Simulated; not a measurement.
## Li3Bi (Fm-3m), a film clamped to a substrate

These are results of DFT PBEsol, scalar-relativistic, plane waves, PAW, not measurements. The runs took a 420 eV cutoff, a Γ-centred 10×10×10 mesh and Gaussian smearing (0.03 eV). Spin–orbit coupling is left out, which can shift energies with elements as heavy as these. No spin polarisation. Energies are free energies at this smearing, counted from the undisturbed cell; pressure is positive in compression.

Reference structure (as given, not relaxed at this level; it stands at -0.5 GPa, and it needn't be the usual structure):

```yaml
crystal:
  lattice:
    - [0.00000, 3.34550, 3.34550]
    - [3.34550, 0.00000, 3.34550]
    - [3.34550, 3.34550, 0.00000]
  atoms:
    - { symbol: Li, position: [0.75000, 0.75000, 0.75000] }
    - { symbol: Li, position: [0.50000, 0.50000, 0.50000] }
    - { symbol: Li, position: [0.25000, 0.25000, 0.25000] }
    - { symbol: Bi, position: [0.00000, 0.00000, 0.00000] }
```

The cell (4 atoms, V0 = 74.89 Å³) is strained by p along both x and y and by q along z, fractional coordinates fixed. τp = (1/V0) ∂E/∂p = (σxx + σyy)(1 + p)(1 + q) and τq = (1/V0) ∂E/∂q = σzz(1 + p)², with tension positive.

| p | q | ΔE (meV/atom) | τp (GPa) | τq (GPa) |
| --- | --- | --- | --- | --- |
| 0.000 | 0.000 | 0.00 | 0.99 | 0.50 |
| -0.050 | 0.000 | 14.72 | -6.51 | -2.03 |
| 0.050 | 0.000 | 21.71 | 6.11 | 2.55 |
| 0.000 | -0.050 | 3.49 | -1.46 | -1.83 |
| 0.000 | 0.050 | 8.00 | 3.10 | 2.15 |

Problem. Get the second derivatives of the energy density.

Solution. Central differences give A = ∂τp/∂p = 126 GPa (C11 + C22 + 2 C12), C = ∂τq/∂q = 40 GPa (C33) and the cross term B = ∂τq/∂p = 46 GPa (C13 + C23); ∂τp/∂q = 46 GPa must equal B, and any difference shows higher-order terms. Steps this large leave an error of some per cent of A or C in all of these, which can swamp a small B. The ions are clamped. In a cubic crystal C11 = C = 40, C12 = B/2 = 22.9 GPa and A should be 2(C11 + C12) = 126 GPa; the bulk modulus is (C11 + 2 C12)/3 = 28.6 GPa.

Problem. A film of this crystal grows with z along the normal on a substrate that imposes p. How does its thickness respond, and what does the misfit cost?

Solution. Count p and q from the stress-free cell. A free surface needs τq = 0, so q = −(B/C) p = -1.15 p. The energy density left is (A − B²/C) p²/2 = M p², with the biaxial modulus M = 37 GPa; a misfit of 1 % costs 0.43 meV/atom, against 0.74 meV/atom if the thickness were held.

Cost: 14 of the runs behind this (PBEsol single point; inputs of 4 atoms) took 3 to 7.3 s of wall time each (median 5.9 s), on one thread (processor not recorded). The program was a development build.
